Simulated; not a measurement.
Runs of the program on BiTe3. Symmetry: R3m, No. 160, trigonal system. The conventional cell has a = 4.317 Å, b = 4.317 Å, c = 24.875 Å, α = 90.00°, β = 90.00°, γ = 120.00°. Bi (site symmetry 3m) has 6 Te at 3.18 to 3.22 Å as nearest neighbours. Around Te (site symmetry 3m) lie 3 Bi at 3.18 Å and 3 Te at 3.27 Å. Te (site symmetry 3m) is surrounded by 3 Bi at 3.22 Å and 3 Te at 3.30 Å. Around Te (site symmetry 3m) lie 6 Te at 3.27 to 3.30 Å. The cell comes from a database or a generator and needn't be the stable form of this composition.

```tsv
task	level	k mesh	cutoff (eV)	points for each segment of the path	mesh quality	gap on the mesh (eV)	pressure (GPa)	V0 of scaled cells (Å³/atom)	B0 (GPa)	largest force (eV/Å)
band structure	LDA	7 × 7 × 7	420	14	not flagged	none	-3.5	-	-	0.12
band structure	PBE	7 × 7 × 7	420	14	not flagged	none	0.0	-	-	(c)
band structure	HSE06	4 × 4 × 4	420	4	coarse	none	-	-	-	0.24
equation of state	PBEsol	7 × 7 × 7	420	-	not flagged	-	-	31.74	(b)	-
single point	PBE0	6 × 6 × 6	420	-	not flagged	none	-	-	-	0.19
band structure	PBE	4 × 4 × 4	420	14	coarse	none	-0.1	-	-	0.16
band structure	LDA	4 × 4 × 4	420	14	coarse	none	-3.6	-	-	0.21
band structure	RPBE	4 × 4 × 4	420	14	coarse	none	1.2	-	-	0.15
equation of state	r2SCAN	7 × 7 × 7	500	-	not flagged	-	-	32.98	51	-
band structure	PBEsol	4 × 4 × 4	420	14	coarse	none	-2.6	-	-	(a)
single point	r2SCAN0	4 × 4 × 4	500	-	coarse	none	-	-	-	0.33
band structure	r2SCAN	7 × 7 × 7	500	14	not flagged	none	-0.7	-	-	0.21
```

Alike in all rows: potentials or basis built-in PAW; no spin polarisation; cell as given; smearing fermi-dirac 0.05 eV.

Q: Estimate the missing entries.

A: (a) 0.17; (b) 54; (c) 0.07.

Caveats: some runs use coarse meshes; spin-orbit coupling is left out, which moves the levels of the heavy elements; the PAW data sets come from PBE, with cores solved anew for the run's functional, which leaves a small shift of forces and pressure (some runs); the cell was scaled at fixed shape and fractional positions, which overstates the stiffness of a crystal with free parameters, most of all of layers and chains (some runs); the potentials were made for another functional, which shifts forces and pressure (some runs).

A k mesh can miss the band edges, and the runs leave out spin-orbit coupling on Bi, Te.

A gap of «none» marks a metal or a gap under the smearing width.

Not every run made on this cell is shown here.

Cost: 12 timed runs behind this (inputs of 4 atoms) needed 13 s to 9.4 min of wall time each (median 58 s), on 1 to 2 threads of various AMD EPYC, Arm Neoverse and Intel Xeon processors, plus one NVIDIA H100 GPU for one of the runs. Of these: PBEsol band structure, 14 s on 2 threads; PBE band structure (2 runs), 13 to 52 s each on 2 threads; r2SCAN band structure, 61 s on 2 threads; PBE0 single point, 80 s on one NVIDIA H100 GPU, with 2 threads; r2SCAN0 single point, 2.4 min on 2 threads; HSE06 band structure, 9.4 min on 2 threads. Each time covers all that its run computed. The hosts were shared with other jobs. The program was a development build.
